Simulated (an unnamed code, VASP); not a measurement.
**Two plane-wave programs on InAs**

```
CELL_PARAMETERS angstrom
4.22339 0.00000 0.00000
-2.11169 3.65756 0.00000
0.00000 0.00000 6.94408
ATOMIC_POSITIONS crystal
In 0.33333 0.66667 0.00059
In 0.66667 0.33333 0.50059
As 0.33333 0.66667 0.37491
As 0.66667 0.33333 0.87491
```

Change from the starting cell: volume scaled by 0.94.

Alike in both runs: task single point; functional r2SCAN; k mesh 7 × 7 × 4; occupations fermi-dirac, width 0.05 eV; no spin polarisation.

```csv
,VASP,unnamed code
version,VASP 6.6.1,unnamed code
potentials or method,"VASP PAW PBE potentials, release 64 (In_d, As)",unnamed-code PAW
plane-wave cutoff (eV),520,500
valence electrons in the cell,36,56
```

|  | VASP | unnamed code | unnamed code less VASP |
| --- | --- | --- | --- |
| gap on the k mesh at the Fermi level (eV) | 0.47 | 0.47 | 0.000 |
| least direct gap on the mesh (eV) | 0.47 | 0.47 | 0.000 |
| pressure (GPa) | 4.0 | 4.0 | -0.01 |
| largest component of the traceless stress (GPa) | 0.05 | 0.05 | +0.001 |
| rms of the force components (eV/Å) | 0.012 | 0.011 | -0.0002 |

Atom by atom the forces differ by 0.000 eV/Å (rms over components). The two sets of potentials don't hold the same shells in valence.

Caveats: spin-orbit coupling is left out, which moves the levels of the heavy elements; the PAW data sets were made with another functional, which shifts forces and pressure a little (VASP); odd divisions of the mesh miss points on the zone boundary, where band edges often lie, so the gap on the mesh can be too wide (unnamed code); the PAW data sets come from PBE, with cores solved anew for the run's functional, which leaves a small shift of forces and pressure (unnamed code).

Time and hardware:

- unnamed code: 10 s of wall time on 1 thread of an Intel Xeon at 2.3 GHz, started by `dft run input.yaml --threads 1 --pin off --max-ram 3584MiB --backend cpu --events-out ev --progress --plain --runs-dir out`.

Each run was timed once on a host shared with other jobs, which can slow it. A run may also have computed things that aren't shown. The unnamed code was a development build.
